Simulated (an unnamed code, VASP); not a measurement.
# Cross-check of InAs between VASP and the unnamed code, part 3 of 3

One calculation is typed for both programs; each brings its own data sets. How far apart do they land? The structure shown is the end of the unnamed-code relaxation below.

VASP 6.6.1 and the unnamed code.

So far: The structure; the unnamed code: relaxation, r2SCAN; VASP: single point, r2SCAN.

### 3. VASP: single point, r2SCAN (continued)

Level of this step: r2SCAN; plane waves and PAW (As, In_d) (VASP).

Numbers of over 12 decimals in the logs are rounded to 6 here.

Parts of OUTCAR (step 3):

```text
ion  position               nearest neighbor table
   1  0.747  0.747  0.753-   2 2.63   2 2.63   2 2.64   2 2.64
   2  0.003  0.003  0.997-   1 2.63   1 2.63   1 2.64   1 2.64

  LATTYP: Found a body centered orthorhombic cell.
 ALAT       =     4.1897226112
 B/A-ratio  =     1.0316703360
 C/A-ratio  =     1.4807555346

 Subroutine GETGRP returns: Found  4 space group operations
 (whereof  2 operations were pure point group operations)

The static configuration has the point symmetry C_1h.
 The point group associated with its full space group is C_2v.

   k-points           NKPTS =   1728   k-points in BZ     NKDIM =   1728   number of bands    NBANDS=     15

   dimension x,y,z NGX =    36 NGY =   36 NGZ =   32
   dimension x,y,z NGXF=    72 NGYF=   72 NGZF=   64

   ENCUT  =  550.0 eV  40.42 Ry    6.36 a.u.   8.27  8.27  8.01*2*pi/ulx,y,z

   NELECT =      18.0000    total number of electrons

 k-points in reciprocal lattice and weights: Points of the shifted mesh
   0.04166667  0.04166667  0.04166667       0.001
   0.04166667  0.04166667  0.12500000       0.001
   0.04166667  0.04166667  0.20833333       0.001
   0.04166667  0.04166667  0.29166667       0.001
   0.04166667  0.04166667  0.37500000       0.001
   0.04166667  0.04166667  0.45833333       0.001
   0.04166667  0.04166667  0.54166667       0.001
   0.04166667  0.04166667  0.62500000       0.001
   0.04166667  0.04166667  0.70833333       0.001
[...]
0.95833333  0.95833333  0.87500000       0.001
   0.95833333  0.95833333  0.95833333       0.001

 average (electrostatic) potential at core
       1 -54.2935       2-102.3473

 E-fermi :   4.4259

 k-point     1 :       0.0417    0.0417    0.0417
  band No.  band energies     occupation
    ...
      5     -10.5662      2.00000
      6      -8.0610      2.00000
      7       3.6120      2.00000
      8       4.0285      2.00000
      9       4.0852      2.00000
     10       4.7394      0.00000
     11       8.2393      0.00000
     12       8.4580      0.00000
     13       8.5405      0.00000
     14      12.2513      0.00000
    ...

 k-point     2 :       0.0417    0.0417    0.1250
  band No.  band energies     occupation
    ...
      5     -10.5651      2.00000
      6      -7.9565      2.00000
      7       2.7589      2.00000
      8       3.7660      2.00000
      9       3.9890      2.00000
     10       5.3588      0.00000
     11       8.3258      0.00000
     12       8.3391      0.00000
     13       8.9422      0.00000
     14      12.8054      0.00000
    ...

 k-point     3 :       0.0417    0.0417    0.2083
  band No.  band energies     occupation
    ...
      5     -10.5633      2.00000
      6      -7.7117      2.00000
      7       1.5118      2.00000
      8       3.4923      2.00000
      9       3.8032      2.00000
     10       5.6961      0.00000
     11       8.5170      0.00000
     12       8.6553      0.00000
     13       9.4542      0.00000
     14      12.8309      0.00000
    ...

  Total        0.4474733      0.4474733      0.0150731      0.4392657     -0.0000000     -0.0000000
  in kB       12.7622590     12.7622590      0.4298944     12.5281745     -0.0000000     -0.0000000
  external PRESSURE =       8.6514708 kB  Pullay stress =       0.0000000 kB

  energy-cutoff  :      550.00
  volume of cell :       56.18
      direct lattice vectors                 reciprocal lattice vectors
    -0.046912972  3.009494242  3.101977473    -0.163590767  0.163590767  0.161187502
     3.009494242 -0.046912972  3.101977473     0.163590767 -0.163590767  0.161187502
     2.962581270  2.962581270  0.000000000     0.168771741  0.168771741 -0.161187502

 POSITION                                       TOTAL-FORCE (eV/Angst)
 -----------------------------------------------------------------------------------
      4.44384      4.44384      4.63716        -0.000000     -0.000000      0.000419
      2.96255      2.96255      0.01580         0.000000      0.000000     -0.000419
 -----------------------------------------------------------------------------------
    total drift:                               -0.000011     -0.000011      0.000832

  FREE ENERGIE OF THE ION-ELECTRON SYSTEM (eV)
  ---------------------------------------------------
  free  energy   TOTEN  =       -38.0493231400 eV

  energy  without entropy=      -38.0493231400  energy(sigma->0) =      -38.04932314

 total charge
# of ion       s       p       d       tot
------------------------------------------
    1        1.214   1.606   0.022   2.842
    2        0.835   0.746   9.890  11.471
--------------------------------------------------
tot          2.049   2.352   9.911  14.312

[... 3 further parts left out ...]
```

The run ends at a pressure of 0.87 GPa, with forces up to 4.2e-4 eV/Å.

### 4. Side by side

Known differences besides the potentials themselves: VASP keeps PBE cores, the unnamed code makes them for the functional; the data sets hold 28 valence electrons in the unnamed code (on its PAW soft_1 files) and 18 in VASP; the cutoff is 500 eV in the unnamed code and 550 eV in VASP; the unnamed code's pressure holds a Pulay correction, VASP's none. Total energies have different zeros and are not compared.

The two programs side by side:

| quantity | unnamed code | VASP | difference |
| --- | --- | --- | --- |
| pressure (GPa) | 0.83 | 0.87 | -0.04 |
| gap on the k mesh (eV) | 0.626 | 0.627 | -0.001 |

A gap on the mesh is an upper bound, since the band edges may lie between its points.

### 5. Results

| Property | Result |
| --- | --- |
| difference in gap on the k mesh (single point, r2SCAN) | -5.1e-4 eV |

In words: The difference in gap on the k mesh is -5.1e-4 eV (single point, r2SCAN), within the 0.08 eV picked in this series as the mark of a large difference. The data sets hold unlike numbers of valence electrons (28 in the unnamed code and 18 in VASP), so part of the differences may come from the potentials. How closely two codes agree says nothing of how well the functional describes the real material.

Measured cost of the runs behind these results (r2SCAN, InAs, 2 atoms, k-mesh 12×12×12), on shared hosts:

| program | run | cutoff | hardware | wall time |
| --- | --- | --- | --- | --- |
| VASP | SCF | 550 eV | 2 MPI ranks of Intel Xeon 6975P-C (Granite Rapids) | not given |
| unnamed code | cell relaxation | 500 eV | 4 threads of AMD EPYC 9B45 (Zen 5) | 35 s |

[Lines on the potential files, build, host, timing and source positions are cut from VASP's logs without a mark.]

[Logs are printed without paths, hosts, clocks, repeated set-up lines and the standing remarks that a program may print on its own settings, such as how far it seeks lower states.]

[Hosts, paths, dates, database ids (printed as entryN), source tags and the programs' standing remarks are cut or masked in the printed files.]

[VASP runs that did not converge can be left out without a line of their own.]
